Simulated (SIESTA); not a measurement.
**TaF3 in SIESTA: convergence with ElectronicTemperature**

The system is TaF3.

```
Ta F
1.0
     3.90120    0.00000    0.00000
     0.00000    3.90120    0.00000
     0.00000    0.00000    3.90120
Ta F
1 3
Direct
  0.98840 0.99287 0.99852
  0.99815 0.98916 0.50636
  0.99607 0.50675 0.00910
  0.49141 0.98483 0.00771
```

The cell isn't the ideal one: atoms moved at random, drawn with an rms of 0.05 Å.

- Program: SIESTA 5.4.2
- Task: single point
- Functional: PBE
- Potentials or basis: PseudoDojo 0.4 standard (PBE files)
- Basis: DZP (energy shift 0.002 Ry)
- Grid cutoff: 800 Ry
- Energy shift: 0.002 Ry
- k mesh: 5 × 5 × 5
- Occupations: fermi-dirac, width 0.5 eV
- Spin: no spin polarisation

These are the settings of the first run; the series varies ElectronicTemperature, with any setting tied to it.

Hardware: 1 thread of Arm Neoverse V1, on a shared host.

Problem. The values tried are 0.5, 0.3, 0.2, 0.1, 0.05, 0.025, 0.01, loosest first. From which on does the largest force stay within 0.005 eV/Å of the tightest run that finished?

Solution. From 0.1 on.

```csv
ElectronicTemperature,"energy less the tightest run, at zero smearing (meV/atom)",pressure (GPa),largest force (eV/Å),SCF cycles,CPU time (s),peak memory (GiB)
0.5,-31.18,31.60,2.391,11,50,0.35
0.3,-5.14,30.30,2.437,11,50,0.35
0.2,-1.78,29.62,2.458,10,47,0.35
0.1,-2.14,29.11,2.470,10,47,0.35
0.05,-1.62,28.99,2.469,9,44,0.35
0.025,-0.59,28.97,2.468,11,50,0.35
0.01,0.00,28.97,2.468,9,45,0.35
```

Against the tightest run, the energy stays within 1 meV/atom from 0.025 on; the pressure stays within 0.1 GPa from 0.05 on. The tightest run that finished is the yardstick and may itself not be fully converged.

Caveat, for the tightest run too: semicore shells carry a single zeta, which can move pressures by several GPa and volumes by a few percent; the basis of atomic orbitals isn't converged, which shifts pressures, moduli and gaps. The run has no spin-orbit coupling, so splittings on Ta are missing.
